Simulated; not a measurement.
The system is CrIr3.

```
CELL_PARAMETERS angstrom
3.81414 0.00000 0.00000
0.00000 3.81414 0.00000
0.00000 0.00000 3.81414
ATOMIC_POSITIONS crystal
Ir 0.50000 0.00000 0.50000
Ir 0.50000 0.50000 0.00000
Ir 0.00000 0.50000 0.50000
Cr 0.00000 0.00000 0.00000
```

The cell comes from a database or a generator and needn't be the stable form of this composition.

```yaml
Program: an electronic-structure code
Task: single point
Functional: PBEsol
Potentials_or_basis: built-in PAW
Cutoff: "420 eV (not typed: the program's choice for these potentials)"
k_mesh: 7 × 7 × 7
Occupations: fermi-dirac, width 0.05 eV
Spin: collinear spin, ferromagnetic start
Starting_moments: "[0.6, 0.6, 0.6, 3.0] μB"
```

On this cell: pressure -9.5 GPa; largest force zero by symmetry; net moment 1.09 μB per cell; site moments Ir -0.19; Cr +1.65 μB; band gap on the k mesh none (metal or under the smearing width).

The same run follows on a disturbed copy (atoms moved at random, drawn with an rms of 0.05 Å):

```
CELL_PARAMETERS angstrom
3.81414 0.00000 0.00000
0.00000 3.81414 0.00000
0.00000 0.00000 3.81414
ATOMIC_POSITIONS crystal
Ir 0.50083 0.00218 0.48368
Ir 0.50673 0.50941 0.00122
Ir 0.98840 0.50055 0.49988
Cr 0.99692 0.01483 0.00499
```

Q: What changes?

A: The energy (extrapolated to zero smearing) moves by +13.1 meV/atom; pressure -8.7 GPa; largest force 0.817 eV/Å; net moment 1.09 μB per cell; site moments Ir -0.18; Cr +1.61 μB; band gap on the k mesh none (metal or under the smearing width).

Forces in eV/Å, atoms in the order of the input:
```
Ir  -0.269  0.260  0.597
Ir  -0.504 -0.209 -0.406
Ir   0.801  0.152 -0.046
Cr  -0.028 -0.204 -0.145
```

Stress tensor (GPa, compression positive):
```
-8.90  0.00 -0.02
 0.00 -8.70  0.59
-0.02  0.59 -8.49
```

Caveats: the PAW data sets come from PBE, with cores solved anew for the run's functional, which leaves a small shift of forces and pressure; the starting moments weren't kept.

Of two timed runs behind this (PBEsol single point; inputs of 4 atoms), the shorter needed 4.7 s of wall time and the longer 75 s, on one thread of Intel Xeon at 2.3 GHz. Launch command: `dft run input.yaml --threads 1 --pin off --max-ram 3584MiB --backend cpu --events-out ev --progress --plain --runs-dir out`. The hosts were shared with other jobs. The program was a development build.
